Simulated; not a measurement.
## ZrN (P6_3/mmc)

Theory: DFT PBE, scalar-relativistic, plane waves, PAW.

Settings: cutoff 420 eV, Γ-centred mesh 15×15×8 on the computed 4-atom cell, Gaussian smearing of 0.10 eV; no spin polarisation.

The structure is relaxed at this level of theory with its symmetry kept. This form isn't the usual stable structure of the compound.

```
Zr N
1.0
     3.19278    0.00000    0.00000
    -1.59639    2.76503    0.00000
     0.00000    0.00000    5.49479
Zr N
2 2
Direct
  0.66667 0.33333 0.74999
  0.33333 0.66667 0.25001
  0.00000 0.00000 0.00000
  0.00000 0.00000 0.50000
```

| Quantity | Value |
| --- | --- |
| Space group | P6_3/mmc (No. 194) |
| Volume per atom | 12.13 Å³ |
| Formation energy from the elements' standard states (uncorrected) | -1.684 eV/atom |
| Kohn–Sham band gap | none (metal) |
| Density of states at the Fermi level | 1.07 states/eV per cell |
| Löwdin character within 0.5 eV of the Fermi level | Zr 4d 78 %, N 2p 16 % |
| Bader charges (e) | Zr (2 in the cell) 1.81, N (2 in the cell) -1.81 |

Time and hardware: 3 timed runs behind this (inputs of 2 to 4 atoms) took 4 to 45 s of wall time each, on one thread of Arm Neoverse V1 (where recorded). Of these: PBE single point, 45 s. Some hosts were shared, and the program was a development build.
